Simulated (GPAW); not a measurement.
Input of a GPAW 26.7.0 run:

Contents of run.py:

```python
from ase import Atoms
from ase.eos import EquationOfState
from ase.io import Trajectory
from ase.units import GPa
from gpaw import GPAW, PW

atoms = Atoms(['Au', 'Ti'],
              cell=[[2.9864759274, 0.0, 0.0],
                    [-1.4932379637, 2.5863640209, 0.0],
                    [0.0, 0.0, 4.554018]],
              scaled_positions=[[0.3333333333, 0.6666666667, 0.5],
                                [0.0, 0.0, 0.0]],
              pbc=True)

traj = Trajectory('eos.traj', 'w')
volumes, energies = [], []
for x in [0.94, 0.96, 0.98, 1.0, 1.02, 1.04, 1.06]:
    a = atoms.copy()
    a.set_cell(atoms.cell * x**(1 / 3), scale_atoms=True)
    calc = GPAW(mode=PW(600),
                xc='MGGA_X_R2SCAN+MGGA_C_R2SCAN',
                kpts={'size': (8, 8, 5), 'gamma': True},
                occupations={'name': 'fermi-dirac', 'width': 0.05},
                nbands=24,
                convergence={'density': 1e-05, 'energy': 1e-05},
                maxiter=150,
                txt=f'eos-{x:.2f}.txt')
    a.calc = calc
    energies.append(a.get_potential_energy(force_consistent=True))
    volumes.append(a.get_volume())
    p = -a.get_stress()[:3].mean() / GPa
    calc.write(f'eos-{x:.2f}.gpw')
    traj.write(a)
    print(f'{x:.2f} {volumes[-1]:10.4f} A^3 {energies[-1]:14.6f} eV {p:9.3f} GPa', flush=True)

v0, e0, B = EquationOfState(volumes, energies, eos='birchmurnaghan').fit()
print(f'V0 = {v0:.4f} A^3, E0 = {e0:.6f} eV, B0 = {B / GPa:.2f} GPa')
```

Potentials or basis: GPAW PAW data sets (gpaw-data 1.2.1), pw.

Launch:

```console
$ OMP_NUM_THREADS=1 python run.py
```

Task: Predict the bulk modulus at fixed shape and positions.

Result: 139 GPa (rough).

Task: Estimate the equilibrium volume.

Result: 17.29 Å³/atom (rough: see the caveat).

Energy against volume, from the lowest point:
| volume (Å³/atom) | energy (meV/atom) |
| --- | --- |
| 16.533 | 15.55 |
| 16.884 | 4.24 |
| 17.236 | 0.00 |
| 17.588 | 2.12 |
| 17.940 | 9.91 |
| 18.291 | 22.69 |
| 18.643 | 39.95 |

Caveat: with these Cu and Au data sets, volumes or pressures lay over 1.5 % or 2 GPa off other programs in two to four cells of ten; the cell was scaled at fixed shape and fractional positions, which overstates the stiffness of a crystal with free parameters, most of all of layers and chains; the PAW data sets were made with another functional, which shifts forces and pressure a little. The run has no spin-orbit coupling, so splittings on Au are missing.

Time and hardware: a run of the r2SCAN equation of state behind this (2 atoms in its input) took 3.3 min of wall time on one thread of AMD EPYC 9R45 (Zen 5). The host was shared with other jobs.
